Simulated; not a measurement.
Crystal: YSb.

```xyz
2
Lattice="0.0000 3.0950 3.0950 3.0950 0.0000 3.0950 3.0950 3.0950 0.0000" Properties=species:S:1:pos:R:3 pbc="T T T"
Sb    0.0000    0.0000    0.0000
Y     3.0950    3.0950    3.0950
```

Base run:

| Property | Result |
| --- | --- |
| Program | unnamed code |
| Functional | PBE |
| Potentials or basis | built-in PAW |
| Cutoff | 420 eV (not typed: the program's choice for these potentials) |
| k mesh | 8 × 8 × 8 |
| Occupations | fermi-dirac, width 0.05 eV |
| Spin | no spin polarisation |

Its results: band gap on the k mesh none (metal or under the smearing width); pressure 0.4 GPa.

**Question.** The run is repeated on the same cell with these changes: functional from PBE to LDA. What comes out?

**Answer.** Band gap on the k mesh none (metal or under the smearing width); pressure -3.9 GPa.

LDA binds more tightly than PBE, so the same cell stands under less pressure.

Caveats: spin-orbit coupling is left out, which moves the levels of the heavy elements; the PAW data sets come from PBE, with cores solved anew for the run's functional, which leaves a small shift of forces and pressure (some runs).

Wall time of the runs with 2 atoms in the input: PBE band structure, 1.9 s; LDA band structure, 2.6 s. They ran on 2 threads of Arm Neoverse V2. This isn't a like-for-like benchmark. The hosts were shared, so the times are rough. The program was a development build.
